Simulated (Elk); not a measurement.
Runs of Elk 11.2.3 (patched build) on LiCl. The structure is cubic, space group Fm-3m (No. 225). The conventional cell has a = 5.130 Å, b = 5.130 Å, c = 5.130 Å, α = 90.00°, β = 90.00°, γ = 90.00°. Cl (site symmetry m-3m) is surrounded by 6 Li at 2.56 Å. Around Li (site symmetry m-3m) lie 6 Cl at 2.56 Å. 

```csv
task,level,potentials or basis,band path,tasks,muffin-tin radii,gmaxvr,lmaxapw,rgkmax,gap on the mesh (eV),V0 of scaled cells (Å³/atom),B0 (GPa)
band structure,LDA,APW+lo,G-X-W-K-G-L-U-W-L-K,"[0, 21]","Li 1.8, Cl 2.2 bohr",14,9,8,6.00,-,-
band structure,PBE,APW+lo,G-X-W-K-G-L-U-W-L-K,"[0, 21]","Cl 2.2, Li 1.8 bohr",14,9,8,(b),-,-
band structure,TB-mBJ,APW+lo,G-X-W-K-G-L-U-W-L-K,"[0, 21]","Li 1.8, Cl 2.2 bohr",14,9,8,8.53,-,-
band structure,TB-mBJ,APW+lo,G-X-W-K-G-L-U-W-L-K,"[0, 21]","Cl 2.2, Li 1.8 bohr",14,9,8,8.53,-,-
band structure,PBEsol,APW+lo,G-X-W-K-G-L-U-W-L-K,"[0, 21]","Cl 2.2, Li 1.8 bohr",14,9,8,(c),-,-
single point,PBEsol,APW+lo converged,-,"[0, 33, 43, 53]","Cl 2.2, Li 1.8 bohr",20,10,10,6.13,-,-
equation of state,PBEsol,APW+lo converged,-,-,"Cl 2.2, Li 1.8 bohr",20,10,10,-,16.23,35
equation of state,PBE,APW+lo converged,-,-,"Li 1.8, Cl 2.2 bohr",20,10,10,-,(a),32
single point,PBE,APW+lo converged,-,"[0, 33, 43, 53]","Li 1.8, Cl 2.2 bohr",20,10,10,6.33,-,-
```

Alike in all rows: no spin polarisation; cell as given; k mesh 9 × 9 × 9; smearing fermi-dirac 0.05 eV.

Task: Estimate the missing entries.

Result: (a) 17.08; (b) 6.35; (c) 6.14.

Caveats: this is a model potential without an energy functional, so only levels have meaning (some runs); an odd mesh through Γ misses points on the zone boundary, where band edges often lie (some runs).

Not every run made on this cell is shown here.

Wall-clock times with 2 atoms in the input: PBEsol band structure, 5.1 s on 4 threads; LDA band structure, 6.7 s on 4 threads; PBE band structure, 9.7 s on 2 threads; TB-mBJ band structure (2 runs), 19 to 29 s each on 2 to 4 threads; PBEsol single point, 33 s on 4 threads; PBE single point (2 runs), 38 s to 3.7 min each on 4 threads; PBEsol equation of state, 2.6 min on 4 threads. They ran on various AMD EPYC and Arm Neoverse processors. The times give a sense of scale, and aren't a controlled comparison. The hosts were shared with other jobs, which can slow a run.
